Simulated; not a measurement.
A crystal relaxed with r2SCAN in a PAW code has space group P3m1 (No. 156) and a = 4.346 Å, c = 5.260 Å.

```tsv
atom	site	x	y	z
Ba	1b	0.3333	0.6667	0.1018
Al	1a	0.0000	0.0000	0.6415
Ge	1c	0.6667	0.3333	0.5543
Xx	1a	0.0000	0.0000	0.9685
```

With r2SCAN the valence top lies at H–A (0.95 of the way from H) and the conduction bottom at k = (0, 0.453, -0.146), 1.02 eV higher; the smallest vertical gap, at k = (0, 0.417, -1/6), is 1.43 eV. The HSE06 gap is indirect, 1.21 eV (H–A (0.95 of the way from H) to k = (0, 0.453, -0.146)), below the direct gap of 1.65 eV at k = (0, 0.417, -1/6). Meshes: r2SCAN 12×12×6, HSE06 6×6×4. r2SCAN's ε∞ is 13.3 along x and y, 10.3 along z.

Task: Which element is Xx?
A. H
B. Cl
C. F
D. Na

Result: A. Xx is H: BaAlGeH (P3m1) from a database of computed structures. Ba has 3 H at 2.61 Å and 6 Ge at 3.46–3.82 Å; Al has 1 H at 1.72 Å and 3 Ge at 2.55 Å; Ge has 3 Al at 2.55 Å and 6 Ba at 3.46–3.82 Å; H has 1 Al at 1.72 Å and 3 Ba at 2.61 Å.

(Simulation; spin polarisation is off.)

The runs are scalar-relativistic, without spin-orbit coupling.

Where an edge lies off the special points, it is a point of the mesh or the k point where a search put PBE's edge or least direct gap, reused for the other functionals, whose own edges may lie a little apart.

Coordinates of k points refer to the reciprocal vectors of the primitive cell of the runs.

The meshes of the hybrids are coarse, so their gaps aren't converged to the digits shown.

Timing: 8 timed runs behind this (inputs of 4 atoms) needed 12 s to 2.9 min of wall time each (median 28 s), on 2 threads of Arm Neoverse V1. Of these: PBE band structure, 16 s; PBE relaxation, 17 s; r2SCAN single point, 25 s; r2SCAN relaxation, 30 s; HSE06 single point, 2.9 min. The times give a sense of scale, and aren't a controlled comparison. The hosts were shared with other jobs. The program was a development build.
